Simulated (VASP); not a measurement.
# TiNi (Pm-3m) in VASP: notebook

The runs below take TiNi through single point, with PBE.

Everything below comes from runs of VASP 6.6.1. Logs are shortened: lines on timing, memory, paths and dates and some standing lists are left out, and cuts for length are marked.

## 1. Starting point

The structure is cubic, space group Pm-3m (No. 221). Conventional cell: a = 2.988 Å, b = 2.988 Å, c = 2.988 Å, α = 90.00°, β = 90.00°, γ = 90.00°. Ni (site symmetry m-3m) is surrounded by 8 Ti at 2.59 Å. Around Ti (site symmetry m-3m) lie 8 Ni at 2.59 Å.

The cell comes from a database or a generator and needn't be the stable form of this composition.

## 2. Single point, PBE, collinear spin, ferromagnetic start

File INCAR:

```
  ALGO = Normal
  EDIFF = 1E-6
  ENCUT = 500
  GGA = PE
  ISIF = 2
  ISMEAR = 0
  ISPIN = 2
  LASPH = True
  LCHARG = False
  LMAXMIX = 4
  LORBIT = 11
  LREAL = False
  LWAVE = False
  MAGMOM = 1 1
  NELM = 120
  PREC = Accurate
  SIGMA = 0.02
```

File KPOINTS:

```
k-points
0
Gamma
  9 9 9
```

File POSCAR:

```
TiNi
1.0
    2.9880661300      0.0000000000      0.0000000000
    0.0000000000      2.9880661300      0.0000000000
    0.0000000000      0.0000000000      2.9880661300
Ni Ti
1 1
Direct
    0.0000000000      0.0000000000      0.0000000000
    0.5000000000      0.5000000000      0.5000000000
```

Potentials or basis: VASP PAW PBE potentials, release 64 (Ni, Ti).

Launch:

```sh
> cat potpaw_PBE.64/Ni/POTCAR potpaw_PBE.64/Ti/POTCAR > POTCAR
> mpirun -np 1 vasp_std > vasp.out
```

OUTCAR:

```text
EDIFF = 1E-6
   ENCUT = 500
   GGA = PE
   ISIF = 2
   ISMEAR = 0
   ISPIN = 2
   LASPH = True
   LORBIT = 11
   LREAL = False
   NELM = 120
   PREC = Accurate

 ion  position               nearest neighbor table
   1  0.000  0.000  0.000-   2 2.59   2 2.59   2 2.59   2 2.59   2 2.59   2 2.59   2 2.59   2 2.59

   2  0.500  0.500  0.500-   1 2.59   1 2.59   1 2.59   1 2.59   1 2.59   1 2.59   1 2.59   1 2.59

  LATTYP: Found a simple cubic cell.
 ALAT       =     2.9880661300

  Lattice vectors:

 A1 = (   2.9880661300,   0.0000000000,   0.0000000000)
 A2 = (   0.0000000000,   2.9880661300,   0.0000000000)
 A3 = (   0.0000000000,   0.0000000000,   2.9880661300)

Analysis of symmetry for initial positions (statically):
=====================================================================
 Subroutine PRICEL returns:
 Original cell was already a primitive cell.

 Routine SETGRP: Setting up the symmetry group for a
 simple cubic supercell.

 Subroutine GETGRP returns: Found 48 space group operations
 (whereof 48 operations were pure point group operations)
 out of a pool of 48 trial point group operations.

The static configuration has the point symmetry O_h .

Analysis of symmetry for dynamics (positions and initial velocities):
=====================================================================
 Subroutine PRICEL returns:
 Original cell was already a primitive cell.

 Routine SETGRP: Setting up the symmetry group for a
 simple cubic supercell.

 Subroutine GETGRP returns: Found 48 space group operations
 (whereof 48 operations were pure point group operations)
 out of a pool of 48 trial point group operations.

The dynamic configuration has the point symmetry O_h .

Analysis of structural, dynamic, and magnetic symmetry:
=====================================================================
 Subroutine PRICEL returns:
 Original cell was already a primitive cell.

 Routine SETGRP: Setting up the symmetry group for a
 simple cubic supercell.

 Subroutine GETGRP returns: Found 48 space group operations
 (whereof 48 operations were pure point group operations)
 out of a pool of 48 trial point group operations.

The overall configuration has the point symmetry O_h .

 Subroutine INISYM returns: Found 48 space group operations
 (whereof 48 operations are pure point group operations),
 and found     1 'primitive' translations

----------------------------------------------------------------------------------------

                                     Primitive cell

  volume of cell :      26.6791

  direct lattice vectors                    reciprocal lattice vectors
[... 150 lines left out ...]
 cond. band min:       6.2299512437   @ k =   0.3333   0.2222   0.0000
 fundamental gap:      0.0588120260
 Fermi energy:         6.1929459914

 spin component 1

 k-point     1 :       0.0000    0.0000    0.0000
  band No.  band energies     occupation
      1      -1.6198      1.00000
      2       2.2280      1.00000
      3       2.2280      1.00000
      4       4.1539      1.00000
      5       4.1539      1.00000
      6       4.1539      1.00000
      7       6.5274      0.00000
      8       6.5274      0.00000
      9       8.6574      0.00000
     10       8.6574      0.00000
     11       8.6574      0.00000
     12      14.5342      0.00000
[... 496 lines left out ...]
 k-point    35 :       0.4444    0.4444    0.4444
  band No.  band energies     occupation
      1       3.2286      1.00000
      2       3.3246      1.00000
      3       3.3246      1.00000
      4       3.9275      1.00000
      5       3.9446      1.00000
      6       3.9446      1.00000
      7       4.9662      1.00000
      8       4.9662      1.00000
      9       9.0121      0.00000
     10       9.0121      0.00000
     11      12.4156      0.00000
     12      12.9468      0.00000
 Fermi energy:         6.1929459914

 spin component 2

 k-point     1 :       0.0000    0.0000    0.0000
  band No.  band energies     occupation
      1      -1.5267      1.00000
      2       2.3945      1.00000
      3       2.3945      1.00000
      4       4.2393      1.00000
      5       4.2393      1.00000
      6       4.2393      1.00000
      7       6.7143      0.00000
      8       6.7143      0.00000
      9       8.7991      0.00000
     10       8.7991      0.00000
     11       8.7991      0.00000
     12      14.6354      0.00000
[... 496 lines left out ...]
 k-point    35 :       0.4444    0.4444    0.4444
  band No.  band energies     occupation
      1       3.3160      1.00000
      2       3.4099      1.00000
      3       3.4099      1.00000
      4       4.0365      1.00000
      5       4.0729      1.00000
      6       4.0729      1.00000
      7       5.1706      1.00000
      8       5.1706      1.00000
      9       9.1667      0.00000
     10       9.1667      0.00000
     11      12.5316      0.00000
     12      13.0354      0.00000

------------------------ aborting loop because EDIFF is reached ----------------------------------------

  FORCE on cell =-STRESS in cart. coord.  units (eV):
  Direction    XX          YY          ZZ          XY          YZ          ZX
  --------------------------------------------------------------------------------------
  -------------------------------------------------------------------------------------
  Total        0.4834684      0.4834684      0.4834684     -0.0000000      0.0000000      0.0000000
  in kB       29.0340789     29.0340789     29.0340789     -0.0000000      0.0000000      0.0000000
  external PRESSURE =      29.0340789 kB  Pullay stress =       0.0000000 kB

 VOLUME and BASIS-vectors are now :
 -----------------------------------------------------------------------------
  energy-cutoff  :      500.00
  volume of cell :       26.68
      direct lattice vectors                 reciprocal lattice vectors
     2.988066130  0.000000000  0.000000000     0.334664615  0.000000000  0.000000000
     0.000000000  2.988066130  0.000000000     0.000000000  0.334664615  0.000000000
     0.000000000  0.000000000  2.988066130     0.000000000  0.000000000  0.334664615

 POSITION                                       TOTAL-FORCE (eV/Angst)
 -----------------------------------------------------------------------------------
      0.00000      0.00000      0.00000         0.000000      0.000000      0.000000
      1.49403      1.49403      1.49403         0.000000      0.000000      0.000000
 -----------------------------------------------------------------------------------
    total drift:                                0.000000      0.000000      0.000000

  FREE ENERGIE OF THE ION-ELECTRON SYSTEM (eV)
  ---------------------------------------------------
  free  energy   TOTEN  =       -13.8995292762 eV

  energy  without entropy=      -13.8993337793  energy(sigma->0) =      -13.89943153

 total charge

# of ion       s       p       d       tot
------------------------------------------
    1        0.577   0.471   8.316   9.365
    2        0.542   0.715   2.402   3.659
--------------------------------------------------
tot          1.119   1.186  10.718  13.024

 magnetization (x)

# of ion       s       p       d       tot
------------------------------------------
    1        0.006   0.020   0.119   0.144
    2        0.007   0.022   0.165   0.195
--------------------------------------------------
tot          0.013   0.042   0.284   0.339
```

OSZICAR:

```text
N       E                     dE             d eps       ncg     rms          rms(c)
DAV:   1     0.544030595044E+02    0.54403E+02   -0.57352E+03  1688   0.124E+03
DAV:   2    -0.144511407674E+02   -0.68854E+02   -0.64792E+02  1700   0.215E+02
DAV:   3    -0.160443489007E+02   -0.15932E+01   -0.15615E+01  1776   0.449E+01
DAV:   4    -0.160594928239E+02   -0.15144E-01   -0.15137E-01  2004   0.411E+00
DAV:   5    -0.160598677534E+02   -0.37493E-03   -0.37493E-03  1848   0.559E-01    0.168E+01
DAV:   6    -0.147402875290E+02    0.13196E+01   -0.14204E+01  1840   0.654E+01    0.910E+00
DAV:   7    -0.154995249723E+02   -0.75924E+00   -0.19181E+01  2216   0.654E+01    0.169E+01
DAV:   8    -0.139480075329E+02    0.15515E+01   -0.94307E+00  2096   0.509E+01    0.240E+00
DAV:   9    -0.139062970096E+02    0.41711E-01   -0.25762E-01  2020   0.767E+00    0.759E-01
DAV:  10    -0.139017305330E+02    0.45665E-02   -0.10737E-02  2316   0.130E+00    0.356E-01
DAV:  11    -0.138997458494E+02    0.19847E-02   -0.12399E-03  1960   0.404E-01    0.154E-01
DAV:  12    -0.138995559540E+02    0.18990E-03   -0.26737E-04  1752   0.199E-01    0.750E-02
DAV:  13    -0.138995302417E+02    0.25712E-04   -0.43044E-05  1936   0.992E-02    0.226E-02
DAV:  14    -0.138995292762E+02    0.96548E-06   -0.38524E-06  1380   0.213E-02
   1 F= -.13899529E+02 E0= -.13899432E+02  d E =-.195497E-03  mag=     0.3501
```

Wall time 12 s (1 thread of Intel Xeon 6975P-C (Granite Rapids), shared host); peak memory 0.15 GiB.

What came out:

```
Free energy                                           : -13.8995 eV
Pressure                                              : 2.9 GPa
Band gap on the k mesh                                : none (metal or under the smearing width)
Net moment                                            : 0.35 μB per cell
Site moments                                          : Ni +0.14; Ti +0.20 μB
Valence electrons inside the program's atomic spheres : Ni 9.37; Ti 3.66
```

Levels at points of the mesh, in eV from the Fermi level:
Spin up:
| k point | band 3 | band 4 | band 5 | band 6 | band 7 | band 8 | band 9 | band 10 | band 11 | band 12 |
| --- | --- | --- | --- | --- | --- | --- | --- | --- | --- | --- |
| (0.00, 0.00, 0.00) | -3.96 | -2.04 | -2.04 | -2.04 | 0.33 | 0.33 | 2.46 | 2.46 | 2.46 | 8.34 |
Spin down:
```
           k point  band 4  band 5  band 6  band 7  band 8  band 9
(0.00, 0.00, 0.00)   -1.95   -1.95   -1.95    0.52    0.52    2.61
```

## 3. Single point, PBE, collinear spin, ferromagnetic start

File run.py:

```python
from ase.calculators.vasp import Vasp
from ase.dft.bandgap import bandgap
from ase.io import read

atoms = read('POSCAR')
atoms.set_initial_magnetic_moments([1.0, 1.0])
calc = Vasp(
    directory='calc',
    xc='pbe',
    pp='PBE',
    setups='minimal',
    prec='Accurate',
    encut=500,
    ediff=1e-06,
    ismear=0,
    sigma=0.02,
    lreal=False,
    lasph=True,
    nelm=120,
    algo='Normal',
    isif=2,
    lwave=False,
    lcharg=True,
    ispin=2,
    lorbit=11,
    lmaxmix=4,
    lelf=True,
    lvhar=True,
    kpts=[9, 9, 9],
    gamma=True,
    nbands=18,
)
atoms.calc = calc

print('energy (eV):', atoms.get_potential_energy())
print('free energy (eV):', atoms.get_potential_energy(force_consistent=True))
print('forces (eV/A):')
print(atoms.get_forces())
print('stress (eV/A^3, Voigt):', atoms.get_stress())
print('Fermi level (eV):', calc.get_fermi_level())
print('moment (muB):', atoms.get_magnetic_moment())
print('site moments (muB):', atoms.get_magnetic_moments())
gap, top, bottom = bandgap(calc)
print('band gap (eV):', gap, 'from (spin, k, band)', top, 'to', bottom)
```

POSCAR is that of step 2.

Potentials or basis: VASP PAW PBE potentials, release 64 (Ni, Ti).

Launch:

```sh
> python run.py
```

Run time: 22 s. Hardware: 1 thread of Intel Xeon 6975P-C (Granite Rapids), shared host; peak memory 0.15 GiB.

It converged, with:

| Quantity | Value |
| --- | --- |
| Free energy | -13.8995 eV |
| Pressure | 2.7 GPa |
| Band gap on the k mesh | none (metal or under the smearing width) |
| Net moment | 0.35 μB per cell |
| Site moments | Ni +0.14; Ti +0.20 μB |
| Valence electrons inside the program's atomic spheres | Ni 9.36; Ti 3.66 |

Levels at points of the mesh, in eV from the Fermi level:
Spin up:
```tsv
k point	band 4	band 5	band 6	band 7	band 8	band 9	band 10	band 11
(0.00, 0.00, 0.00)	-2.04	-2.04	-2.04	0.33	0.33	2.46	2.46	2.46
```
Spin down:
| k point | band 3 | band 4 | band 5 | band 6 | band 7 | band 8 | band 9 | band 10 |
| --- | --- | --- | --- | --- | --- | --- | --- | --- |
| (0.00, 0.00, 0.00) | -3.80 | -1.95 | -1.95 | -1.95 | 0.52 | 0.52 | 2.61 | 2.61 |

## 4. Single point, PBE, collinear spin, ferromagnetic start

File INCAR:

```
SYSTEM = TiNi
ALGO = Normal ; EDIFF = 1E-7
ENCUT = 520 ; GGA = PE
ISIF = 2 ; ISMEAR = 0
ISPIN = 2 ; LASPH = .True.
LCHARG = .True. ; LELF = .True.
LMAXMIX = 4 ; LORBIT = 11
LREAL = .False. ; LVHAR = .True.
LWAVE = .False. ; MAGMOM = 1 1
NELM = 120 ; PREC = Accurate
SIGMA = 0.05
```

File KPOINTS:

```
k-points
0
Gamma
  9 9 9
  0 0 0
```

Edit POSCAR of step 3 so:

```diff
@@ -7,4 +7,4 @@
 1 1
-Direct
+Cartesian
     0.0000000000      0.0000000000      0.0000000000
-    0.5000000000      0.5000000000      0.5000000000
+    1.4940330650      1.4940330650      1.4940330650
```

Potentials or basis: VASP PAW PBE potentials, release 64 (Ni, Ti_sv).

Launch:

```sh
> cat potpaw_PBE.64/Ni/POTCAR potpaw_PBE.64/Ti_sv/POTCAR > POTCAR
> mpirun -np 1 vasp_std > vasp.out
```

Wall time 68 s (1 thread of AMD EPYC 7R13 (Zen 3), shared host); peak memory 0.13 GiB.

The run converged. Its results:

```yaml
Free_energy: -14.0040 eV
Pressure: 3.6 GPa
Band_gap_on_the_k_mesh: none (metal or under the smearing width)
Net_moment: 0.25 μB per cell
Site_moments: Ni +0.10; Ti +0.11 μB
Valence_electrons_inside_the_program's_atomic_spheres: Ni 9.38; Ti 10.26
```

Levels at points of the mesh, in eV from the Fermi level:
Spin up:
| k point | band 8 | band 9 | band 10 | band 11 | band 12 | band 13 | band 14 | band 15 |
| --- | --- | --- | --- | --- | --- | --- | --- | --- |
| (0.00, 0.00, 0.00) | -2.05 | -2.05 | -2.05 | 0.36 | 0.36 | 2.53 | 2.53 | 2.53 |
Spin down:
```tsv
k point	band 9	band 10	band 11	band 12	band 13	band 14
(0.00, 0.00, 0.00)	-1.99	-1.99	0.50	0.50	2.63	2.63
```

## 5. For comparison

An earlier run on the cell as given: functional PBE; potentials or basis VASP PAW PBE potentials, release 64 (Ni, Ti_sv); cutoff 520 eV; k mesh 9 × 9 × 9; occupations fermi-dirac, width 0.05 eV; collinear spin, ferromagnetic start; starting moments [1.0, 1.0] μB.

- Pressure: 3.6 GPa
- Band gap on the k mesh: none (metal or under the smearing width)
- Net moment: 0.00 μB per cell
- Valence electrons inside the program's atomic spheres: Ni 9.38; Ti 10.27

## 6. The runs side by side

| potentials or basis | cutoff (eV) | smearing | gap on the mesh (eV) | pressure (GPa) | moment (μB) |
| --- | --- | --- | --- | --- | --- |
| VASP PAW PBE potentials, release 64 (Ni, Ti) | 500 | gaussian 0.02 eV | none | 2.7 | 0.35 |
| VASP PAW PBE potentials, release 64 (Ni, Ti_sv) | 520 | gaussian 0.05 eV | none | 3.6 | 0.25 |
| VASP PAW PBE potentials, release 64 (Ni, Ti_sv) | 520 | fermi-dirac 0.05 eV | none | 3.6 | 0.00 |

Alike in all rows: task single point; level PBE; spin collinear, ferromagnetic start; cell as given; k mesh 9 × 9 × 9.

Absolute energies hang on the potentials; compare differences alone.
